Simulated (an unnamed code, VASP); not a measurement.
**Ga36HN35 (H_N): VASP beside the unnamed code**

Aim: how closely do two programs agree when they are given the same cell, functional and k mesh? Of the first pair: The structure shown is the start of the unnamed-code relaxation below; VASP solves that cell, so the two are compared at the walk's first step.

Calculated with the unnamed code; plane waves, with VASP 6.6.1 beside it; r2SCAN.

**1. Set-up**

The cell holds 72 atoms: 36 Ga, 35 N and 1 H. Its edges and angles: a = 9.550 Å, b = 9.550 Å, c = 10.368 Å, α = 90.0°, β = 90.0°, γ = 120.0°. It derives from GaN (GaN (P6_3mc)). Nearest the centre at fractional (0.556, 0.444, 0.438): H72 at 0.05 Å, Ga30 at 1.91 Å, Ga18 at 1.94 Å, Ga14 at 1.97 Å, Ga17 at 1.99 Å, N53 at 3.13 Å, N64 at 3.14 Å, N50 at 3.15 Å.

Structure file:

```xyz
72
Lattice="9.5498 0.0000 0.0000 -4.7749 8.2704 0.0000 0.0000 0.0000 10.3677" Properties=species:S:1:pos:R:3 pbc="T T T"
Ga    1.6290    0.9350    2.5590
Ga    0.0450    1.8580    5.1680
Ga    1.5780    0.9590    7.7970
Ga   -0.0460    1.8570   10.3600
Ga    0.0450    3.6840    2.6080
Ga   -1.5690    4.5540    5.1600
Ga   -0.0110    3.6460    7.8100
Ga   -1.5530    4.5740   10.3400
Ga   -1.5750    6.4060    2.5480
Ga   -3.1560    7.3900    5.1620
Ga   -1.6040    6.3850    7.7600
Ga   -3.1970    7.3820    0.0323
Ga    4.7350    0.9140    2.6170
Ga    3.2230    1.8160    5.2000
Ga    4.7360    0.9310    7.8010
Ga    3.2120    1.7970    0.0003
Ga    3.2150    3.6930    2.5530
Ga    1.5680    4.5750    5.1400
Ga    3.2260    3.6510    7.7620
Ga    1.5420    4.5890   10.3640
Ga    1.6100    6.3900    2.5680
Ga    0.0220    7.3360    5.1370
Ga    1.5990    6.4810    7.7620
Ga    0.0150    7.3090   10.3410
Ga    7.9810    0.8970    2.6250
Ga    6.3590    1.8110    5.2210
Ga    7.9320    0.9100    7.7290
Ga    6.3250    1.8470   10.3370
Ga    6.3260    3.6560    2.6100
Ga    4.7280    4.6090    5.1710
Ga    6.3930    3.6580    7.7330
Ga    4.7690    4.5710    0.0393
Ga    4.7490    6.4750    2.5900
Ga    3.1850    7.3090    5.2060
Ga    4.7530    6.4380    7.7270
Ga    3.1690    7.3760    0.0373
N     1.5840    0.9600    4.5670
N     0.0340    1.8120    1.9230
N     1.5430    0.9150    9.7120
N    -0.0160    1.8680    7.0960
N     0.0160    3.7130    4.5120
N    -1.5590    4.5610    1.9660
N    -0.0210    3.6430    9.6920
N    -1.6270    4.6070    7.0990
N    -1.6300    6.4030    4.5520
N    -3.1480    7.3580    1.9830
N    -1.6300    6.4030    9.7100
N    -3.1920    7.3090    7.1570
N     4.7680    0.8710    4.5290
N     3.1880    1.8880    1.9490
N     4.7510    0.8760    9.7170
N     3.1360    1.8330    7.1170
N     1.6300    4.5750    1.9740
N     3.2060    3.7060    9.7570
N     1.5420    4.5950    7.1350
N     1.6370    6.4200    4.5250
N     0.0360    7.3740    1.9210
N     1.5500    6.4440    9.7490
N    -0.0430    7.3360    7.1130
N     7.9740    0.8840    4.5720
N     6.3520    1.8860    1.9520
N     7.9580    0.9400    9.7700
N     6.3200    1.8330    7.1490
N     6.3230    3.6510    4.5440
N     4.7840    4.5630    1.9110
N     6.4050    3.6510    9.7040
N     4.7650    4.6390    7.1530
N     4.8200    6.4480    4.5260
N     3.2180    7.3230    1.9270
N     4.7510    6.4160    9.6840
N     3.1470    7.3860    7.1350
H     3.1440    3.6800    4.5710
```

**2. The unnamed code: relaxation, r2SCAN**

The unnamed code runs on its PAW soft_1 files.

The two programs are compared at the cell with which this relaxation starts, whose forces are those of its first step.

The input, input.yaml:

```yaml
crystal:
  lattice:
    - [3.18327261, 0.0, 0.0]
    - [-1.5916363, 2.75679494, 0.0]
    - [0.0, 0.0, 5.18383173]
  atoms:
    - { symbol: Ga, position: [0.666667, 0.333333, 0.499106] }
    - { symbol: Ga, position: [0.333333, 0.666667, 0.999106] }
    - { symbol: "N", position: [0.666667, 0.333333, 0.875894] }
    - { symbol: "N", position: [0.333333, 0.666667, 0.375894] }
  supercell: [3, 3, 2]
  defects: [{ substitution: { at: 34, symbol: H } }]
basis:
  ecutwfc: 500
  xc_grid: 2
hamiltonian:
  xc: r2scan
  pseudopotentials: { kind: paw, paw: { folder: soft_1 } }
kpoints:
  mp_grid: { grid: [1, 1, 1], shift: [0.25, 0.25, 0.25] }
scf:
  occupations: { method: fixed }
  max_iter: 60
output:
  forces: true
  charged_corrections:
    epsilon: [5.83, 5.83, 6.02]
    static_epsilon: [10.1, 10.1, 11.19]
    defect_position: [0.555556, 0.444444, 0.437947]
relax:
  f_tol: 0.02
  max_steps: 60
  random_displacement: { amplitude: 0.05, seed: 1447 }
checkpoint:
  write: "../q0.relax.run"
  compress: false
  write_wavefunctions: true
  write_every: 100000
```

The run is started by

```
$ dft run input.yaml --threads 32 --pin off --max-ram 84787MiB --backend cuda --events-out ev --progress --plain --runs-dir out --max-vram 78GiB
```

Numbers of over 12 decimals in the logs are rounded to 6 here.

The log of the run:

```text
Engine: dft, aarch64-unknown-linux-gnu
Pseudopotentials: kind: paw
Pseudopotential: Ga, paw, valence charge 13, recommended cutoff 500 eV (meta_gga), soft_1/Ga.paw
Pseudopotential: N, paw, valence charge 5, recommended cutoff 500 eV (meta_gga), soft_1/N.paw
Pseudopotential: H, paw, valence charge 1, recommended cutoff 500 eV (meta_gga), soft_1/H.paw
Functional definition: r2SCAN
  parameter k0 = 0.174
  parameter k1 = 0.065
  parameter a1 = 4.9479
  exchange = r2scan_x(k0 = k0, k1 = k1, a1 = a1)
  correlation = r2scan_c
[...]
Crystal: 72 atoms, lattice volume = 818.845 Å³
Basis set: ecut = 500 eV, 20899 PW (Γ), exchange–correlation on 144×144×160 points (8 copies of the dense FFT grid, shifted against one another)
Bands: 394, of which v1, the nominal top of the filled ones, is band 322 counted from 1 (321 counted from 0)
Symmetry: 1 space group operations
k-points: 1
Non-local potential: Ga, projectors of the file, l = 0: 2, l = 1: 2, l = 2: 3, l = 3: 1
Non-local potential: N, projectors of the file, l = 0: 2, l = 1: 2, l = 2: 1
Non-local potential: H, projectors of the file, l = 0: 2, l = 1: 1
PAW form: soft (Blöchl's): semilocal exchange-correlation on the pseudo side does not see the compensation charge
PAW frozen core: Ga, regenerated for the run's functional (the file was generated under x = pbe(κ = 0.804, μ = 0.219515), c = pbe(β = 0.066725))
PAW frozen core: N, regenerated for the run's functional (the file was generated under x = pbe(κ = 0.804, μ = 0.219515), c = pbe(β = 0.066725))
PAW one-centre angular grid: Ga, 590 points (default); XC on 160 Gauss nodes
PAW one-centre angular grid: N, 302 points (default); XC on 160 Gauss nodes
PAW one-centre angular grid: H, 302 points (default); XC on 160 Gauss nodes
Initial density: superposition of atomic densities (chi_scale 0.1, normalization cell, long waves kept (reshape's long-wave potential 0.28 eV rms))
Initial wavefunctions: pseudopotential atomic-orbital guess
[...]
Functional: x = r2scan, c = r2scan; τ floored in thin density (d = 2e-4 eV/Å³)
SCF iter   1: F=—  HF=-149991.262949 eV  |Δ(HF+E_count)|=         —  Δρ=1.13e-1  dr2=8.49e1  dr2_τ=9.74e0  Hψ=1043
preconditioner: auto → Resta (q_TF=auto, 2.621 Å⁻¹)  ε∞=4.4  [insulator: Δε(μ)=0.252 eV  Ē_g=17.806 eV  n_scr=236 (ndim 8)  ℏωp=32.9 eV  f_vac=0.000  ε∞_Penn≈4.4]
SCF iter   2: F=—  HF=-149973.915805 eV  |Δ(HF+E_count)|=    1.73e1  Δρ=5.07e-2  dr2=1.23e1  dr2_τ=1.26e0  Hψ=760
[...]
SCF iter  11: F=-149974.986153 eV  HF=-149974.986157 eV  |Δ(HF+E_count)|=   3.75e-6  Δρ=2.45e-5  dr2=7.96e-6  dr2_τ=2.30e-7  Hψ=1332
SCF 1 converged in 11 iterations: F = -149974.986153 eV  dr2 = 7.96e-6
  greatest PAW one-centre occupation: 0.994 electrons in one spin orbital (limit 2), on the Ga atom at site 32 (counted from 0), in its partial waves of l = 2
relax step   1: F+E_penalty+E_count = -149974.98615312 eV  Δ(F+E_penalty+E_count) = +0.000e0 eV  max|allowed force component| = 1.650e0 eV/Å  Δτ_max = 0.0000 Å  (11 SCF iters, dr2 threshold 1.00e-5 eV, accepted)
[... from here on, the SCF cycles and remarks between the steps are left out ...]
relax step   2: F+E_penalty+E_count = -149976.48912118 eV  Δ(F+E_penalty+E_count) = -1.503e0 eV  max|allowed force component| = 7.499e-1 eV/Å  Δτ_max = 0.1278 Å  (7 SCF iters, dr2 threshold 1.00e-4 eV, accepted)
relax step   3: F+E_penalty+E_count = -149977.14366701 eV  Δ(F+E_penalty+E_count) = -6.545e-1 eV  max|allowed force component| = 7.766e-1 eV/Å  Δτ_max = 0.1901 Å  (7 SCF iters, dr2 threshold 3.51e-5 eV, accepted)
relax step   4: F+E_penalty+E_count = -149977.52191868 eV  Δ(F+E_penalty+E_count) = -3.783e-1 eV  max|allowed force component| = 8.800e-1 eV/Å  Δτ_max = 0.1951 Å  (5 SCF iters, dr2 threshold 1.00e-4 eV, accepted)
relax step   5: F+E_penalty+E_count = -149977.90117348 eV  Δ(F+E_penalty+E_count) = -3.793e-1 eV  max|allowed force component| = 7.999e-1 eV/Å  Δτ_max = 0.1952 Å  (5 SCF iters, dr2 threshold 1.00e-4 eV, accepted)
relax step   6: F+E_penalty+E_count = -149978.16938786 eV  Δ(F+E_penalty+E_count) = -2.682e-1 eV  max|allowed force component| = 5.152e-1 eV/Å  Δτ_max = 0.1951 Å  (5 SCF iters, dr2 threshold 1.00e-4 eV, accepted)
relax step   7: F+E_penalty+E_count = -149978.31038834 eV  Δ(F+E_penalty+E_count) = -1.410e-1 eV  max|allowed force component| = 2.624e-1 eV/Å  Δτ_max = 0.1949 Å  (5 SCF iters, dr2 threshold 1.00e-4 eV, accepted)
relax step   8: F+E_penalty+E_count = -149978.36228410 eV  Δ(F+E_penalty+E_count) = -5.190e-2 eV  max|allowed force component| = 1.347e-1 eV/Å  Δτ_max = 0.2000 Å  (7 SCF iters, dr2 threshold 1.79e-5 eV, accepted)
relax step   9: F+E_penalty+E_count = -149978.34866842 eV  Δ(F+E_penalty+E_count) = +1.362e-2 eV  max|allowed force component| = 1.811e-1 eV/Å  Δτ_max = 0.0887 Å  (7 SCF iters, dr2 threshold 4.70e-6 eV, rejected (line search))
relax step  10: F+E_penalty+E_count = -149978.37027222 eV  Δ(F+E_penalty+E_count) = -7.988e-3 eV  max|allowed force component| = 4.304e-2 eV/Å  Δτ_max = 0.0301 Å  (8 SCF iters, accepted)
relax step  11: F+E_penalty+E_count = -149978.37105979 eV  Δ(F+E_penalty+E_count) = -7.876e-4 eV  max|allowed force component| = 3.593e-2 eV/Å  Δτ_max = 0.0085 Å  (6 SCF iters, accepted)
relax step  12: F+E_penalty+E_count = -149978.37123172 eV  Δ(F+E_penalty+E_count) = -1.719e-4 eV  max|allowed force component| = 6.199e-3 eV/Å  Δτ_max = 0.0058 Å  (5 SCF iters, accepted)
[...]
NSCF: frozen V_eff on 1 k-points
the band table was solved once a step of the walk had ended and its energy, with any forces and stress, was formed, with the checks that follow a solve (1847 applications of the Hamiltonian). They found nothing against the state; the energy, forces and stress were not computed again (output.eigenvalues in the input reference)
[...]
iter 1 solved again at ethr=1.21e-11 eV; its pass at ethr=3.10e-3 eV (dr2=7.82e-8 eV) is discarded
SCF iter   1: F=—  HF=-149978.371232 eV  |Δ(HF+E_count)|=         —  Δρ=3.34e-6  dr2=7.80e-8  dr2_τ=2.12e-9  Hψ=1417
[...]
SCF iter   2: F=-149978.371232 eV  HF=-149978.371232 eV  |Δ(HF+E_count)|=   7.92e-9  Δρ=2.05e-6  dr2=3.26e-8  dr2_τ=5.00e-10  Hψ=1042
SCF 13 converged in 2 iterations: F = -149978.371232 eV  dr2 = 3.26e-8
[...]
NSCF: frozen V_eff on 1 k-points
the band table was solved once a step of the walk had ended and its energy, with any forces and stress, was formed, with the checks that follow a solve (1442 applications of the Hamiltonian). They found nothing against the state; the energy, forces and stress were not computed again (output.eigenvalues in the input reference)
SCF converged after 2 iterations
Free energy (F): -149978.371232 eV
Harris-Foulkes:  -149978.371232 eV  (|F-HF|=7.01e-9)
Internal energy: -149978.371232 eV  (E = F + TS)
E sigma→0 (E₀):  -149978.371232 eV
Fermi energy:    10.300400 eV
--- Per-component energies (eV) ---
  E_band       = -603.908505
  E_kinetic    = 8540.483335
  E_local      = -51101.148827  (includes V_loc(G=0)·N_el)
  E_nonlocal   = -1948.450197
  E_hartree    = 32423.406316
  E_xc         = -4122.106641
  E_vxc        = -4971.836304  (∫ρ·V_xc dr)
  E_paw        = -76953.149906  (= ΣΔE_a)
  E_vpaw       = -16240.519669  (= ΣTr[D̂ρ^β])
  E_aug_tail   = 0.000789  (compensation charges beyond the density's cutoff)
  E_vtau       = 270.749881  (kinetic-family band-sum trace: ∫τ·v_τ [+ j·A + Jᵃ·Aᵃ] dr)
  E_ewald      = -56792.860981
  E_core_change = -24.545120  (= ΣΔE_core)
  E_smearing   = -0.000000  (= −TS)
  E_closure    = -0.000000  (closes the sum)
  Σ components = -149978.371232   (vs F -149978.371232, Δ=0.00e0)
--- Forces (eV/Å), atoms counted from 1 ---
  atom   1  Ga     0.00158967     0.00010838    -0.00222241
  atom   2  Ga     0.00002506     0.00210179     0.00169277
  atom   3  N      0.00052713     0.00318583     0.00056910
  atom   4  N      0.00014718     0.00034642     0.00088806
  atom   5  Ga     0.00009307     0.00032428     0.00027115
  atom   6  Ga     0.00139606     0.00076553    -0.00055485
  [... 66 more lines of this table ...]
  max |Σ_I F_I| component: 1.44e-3 eV/Å
--- Band table (eV) ---
  k-point 0: bands = ["-7.2027", "-7.0138", "-6.9848", "-6.8905", "-6.7717", "-6.7305", "-6.6253", "-6.6188", "-6.5840", "-6.5316", "-6.5096", "-6.4893", "-6.4726", "-6.4640", "-6.4443", "-6.4352", "-
--- Relaxed structure (12 steps of the walk, 11 accepted, 0 SCFs on fresh bases) ---
  F+E_penalty+E_count = -149978.37123172 eV   max|allowed force component| = 6.199e-3 eV/Å
  atoms:
    - { symbol: Ga, position: [0.227405, 0.114515, 0.249023] }
    - { symbol: Ga, position: [0.108256, 0.220118, 0.498586] }
    - { symbol: N, position: [0.212283, 0.102424, 0.436807] }
    - { symbol: N, position: [0.113664, 0.223235, 0.188077] }
    - { symbol: Ga, position: [0.219282, 0.108012, 0.752720] }
    - { symbol: Ga, position: [0.112277, 0.223050, 1.000026] }
  [... 66 more lines of this table ...]
```

Run time: 11 s. Hardware: 1 × NVIDIA GB200 (shared by up to 2 runs) with 32 threads of Arm Neoverse V2, shared host; peak memory 1.8 GiB.

**3. VASP: single point, r2SCAN, start cell, pair 1**

The same cell, functional and mesh now go to VASP, with its own data sets.

Lines of VASP's logs that name or quote its potential files are left out.

The input, INCAR:

```
SYSTEM = Ga36HN35
PREC = Accurate
ENCUT = 580
EDIFF = 1E-06
NELM = 120
ISMEAR = 0
SIGMA = 0.01
LREAL = Auto
ALGO = Normal
METAGGA = R2SCAN
LASPH = .TRUE.
NBANDS = 376
LORBIT = 11
LWAVE = .FALSE.
LCHARG = .FALSE.
ISIF = 2
ISYM = 0
GGA_COMPAT = .FALSE.
EFERMI = MIDGAP
LMIXTAU = .TRUE.
NCORE = 2
```

The input, POSCAR:

```
Ga36HN35
1.0
    9.5498178172      0.0000000000      0.0000000000
   -4.7749089086      8.2703848312      0.0000000000
    0.0000000000      0.0000000000     10.3676634614
Ga N H
36 35 1
Direct
    0.2271061651      0.1130539895      0.2468251414
    0.1170406411      0.2246570187      0.4984729702
    0.2232167094      0.1159559101      0.7520498740
    0.1074512069      0.2245361054      0.9992608304
    0.2274345368      0.4454448100      0.2515513751
    0.1110233877      0.5506394313      0.4977013402
    0.2192731968      0.4408501024      0.7533037727
    0.1139079459      0.5530576984      0.9973317555
    0.2223608727      0.7745709699      0.2457641502
    0.1162973483      0.8935497139      0.4978942477
    0.2180545753      0.7720317894      0.7484810853
    0.1115204193      0.8925824071      0.0031189803
    0.5510783815      0.1105148090      0.2524194588
    0.4472826781      0.2195786577      0.5015594902
    0.5522108591      0.1125703361      0.7524356890
    0.4449821468      0.2172813039      0.0000324604
    0.5599221521      0.4465330302      0.2462464189
    0.4407809198      0.5531786118      0.4957722653
    0.5585348260      0.4414546692      0.7486739928
    0.4389047483      0.5548713988      0.9996466454
    0.5549077817      0.7726363562      0.2476932251
    0.4458139052      0.8870203926      0.4954829040
    0.5592574850      0.7836394717      0.7486739928
    0.4434485766      0.8837557320      0.9974282092
    0.8899523901      0.1084592819      0.2531910888
    0.7753636226      0.2189740909      0.5035850189
    0.8856073390      0.1100311556      0.7454910191
    0.7739797857      0.2233269718      0.9970423942
    0.8834506318      0.4420592360      0.2517442826
    0.7737328117      0.5572896660      0.4987623315
    0.8905873858      0.4423010627      0.7458768341
    0.7757287335      0.5526949584      0.0037941566
    0.8887439693      0.7829139916      0.2498152076
    0.7753920817      0.8837557320      0.5021382127
    0.8869259283      0.7784401973      0.7452981116
    0.7777672546      0.8918569269      0.0036012491
    0.2239054503      0.1160768235      0.4405042676
    0.1131077795      0.2190950043      0.1854805576
    0.2168916241      0.1106357224      0.9367588016
    0.1112576515      0.2258661523      0.6844357966
    0.2261510733      0.4489512974      0.4351993115
    0.1124937248      0.5514858248      0.1896280688
    0.2180446864      0.4404873624      0.9348297267
    0.1081541774      0.5570478393      0.6847251578
    0.2164202305      0.7742082298      0.4390574614
    0.1152004469      0.8896804865      0.1912677825
    0.2164202305      0.7742082298      0.9365658941
    0.1076306519      0.8837557320      0.6903194752
    0.5519343076      0.1053155346      0.4368390252
    0.4479705676      0.2282844195      0.1879883551
    0.5504564523      0.1059201014      0.9372410704
    0.4392003202      0.2216341848      0.6864613253
    0.4472731903      0.5531786118      0.1903996988
    0.5597656625      0.4481049039      0.9410992203
    0.4392674884      0.5555968790      0.6881974928
    0.5595487611      0.7762637569      0.4364532102
    0.4495772555      0.8916151002      0.1852876501
    0.5518895999      0.7791656775      0.9403275903
    0.4390074926      0.8870203926      0.6860755103
    0.8884334550      0.1068874083      0.4409865364
    0.7791648752      0.2280425928      0.1882777163
    0.8901436044      0.1136585563      0.9423531190
    0.7726098220      0.2216341848      0.6895478452
    0.8828342063      0.4414546692      0.4382858314
    0.7768157907      0.5517276515      0.1843231126
    0.8914207575      0.4414546692      0.9359871717
    0.7794209315      0.5609170667      0.6899336602
    0.8945463358      0.7796493309      0.4365496639
    0.7796940385      0.8854485190      0.1858663726
    0.8853864533      0.7757801035      0.9340580967
    0.7760681125      0.8930660605      0.6881974928
    0.5517015184      0.4449611566      0.4408900826
```

The input, KPOINTS:

```
Points of the shifted mesh
1
Reciprocal
 0.2500000000  0.2500000000  0.2500000000 1
```

The projector-augmented-wave data sets are Ga_d, N and H (PBE family, release 64).

The run is started by

```
$ mpirun -np 8 vasp_std
```

The log of the run:

```text
[banner, memory and clock lines left out]
running    8 mpi-ranks, on    1 nodes
[...]
|                                                                             |
|               ----> ADVICE to this user running VASP <----                  |
|                                                                             |
|     You enforced a specific xc type in the INCAR file but a different       |
|     [... a line on the potential file left out ...]
|     I HOPE YOU KNOW WHAT YOU ARE DOING!                                     |
|                                                                             |

 LDA part: xc-table for (None), standard interpolation
 POSCAR, INCAR and KPOINTS ok, starting setup
[...]
entering main loop
       N       E                     dE             d eps       ncg     rms          rms(c)
DAV:   1     0.130197020942E+05    0.13020E+05   -0.24378E+05   752   0.352E+03
DAV:   2     0.262823374804E+04   -0.10391E+05   -0.99204E+04   752   0.102E+03
DAV:   3    -0.409703930572E+03   -0.30379E+04   -0.28583E+04   872   0.354E+02
DAV:   4    -0.880094696284E+03   -0.47039E+03   -0.45346E+03   800   0.136E+02
[...]
DAV:  26    -0.776900801390E+03   -0.29922E-05   -0.38164E-06   632   0.790E-03    0.180E-03
DAV:  27    -0.776900803386E+03   -0.19965E-05   -0.89790E-07   448   0.490E-03    0.136E-03
DAV:  28    -0.776900804127E+03   -0.74042E-06   -0.50999E-07   448   0.467E-03
   1 F= -.77690080E+03 E0= -.77690080E+03  d E =-.258212E-08
```

From OUTCAR (step 3):

```text
 POSITION                                       TOTAL-FORCE (eV/Angst)
 -----------------------------------------------------------------------------------
      1.62900      0.93500      2.55900        -0.400085     -0.132537      1.013877
      0.04500      1.85800      5.16800        -0.566606     -0.197693     -0.020047
      1.57800      0.95900      7.79700        -0.488640     -1.206423     -0.623872
     -0.04600      1.85700     10.36000         0.541405     -0.559864      0.266008
      0.04500      3.68400      2.60800        -0.757595     -0.781107     -0.688143
     -1.56900      4.55400      5.16000        -1.004197      0.744175      0.131017
     -0.01100      3.64600      7.81000        -0.215339      0.659528     -1.336284
     -1.55300      4.57400     10.34000        -1.079443      0.236800      0.589324
     -1.57500      6.40600      2.54800         0.163012      0.044357      0.693490
     -3.15600      7.39000      5.16200        -0.508636     -0.176891      0.462127
     -1.60400      6.38500      7.76000        -0.247136      0.748098      0.081727
     -3.19700      7.38200      0.03234        -0.308080     -0.866972     -0.766236
      4.73500      0.91400      2.61700         0.926318      0.249024     -0.650002
      3.22300      1.81600      5.20000        -1.454783     -0.122446     -0.824235
[...]
-----------------------------------------------------------------------------------
    total drift:                               -0.008275      0.028392      0.012903

  FREE ENERGIE OF THE ION-ELECTRON SYSTEM (eV)
  ---------------------------------------------------
  free  energy   TOTEN  =      -776.9008041265 eV

  energy  without entropy=     -776.9008041240  energy(sigma->0) =     -776.90080413

[... 1 further part left out ...]
```

The run ends at a pressure of 2.39 GPa, with forces up to 1.9 eV/Å.

(Part 1 of 2 ends here.)

[Lines on the potential files, build, host, timing and source positions are cut from VASP's logs without a mark.]

[Logs are printed without paths, hosts, clocks, repeated set-up lines and the standing remarks that a program may print on its own settings, such as how far it seeks lower states.]

[Hosts, paths, dates, database ids (printed as entryN), source tags and the programs' standing remarks are cut or masked in the printed files.]

[VASP runs that did not converge can be left out without a line of their own.]
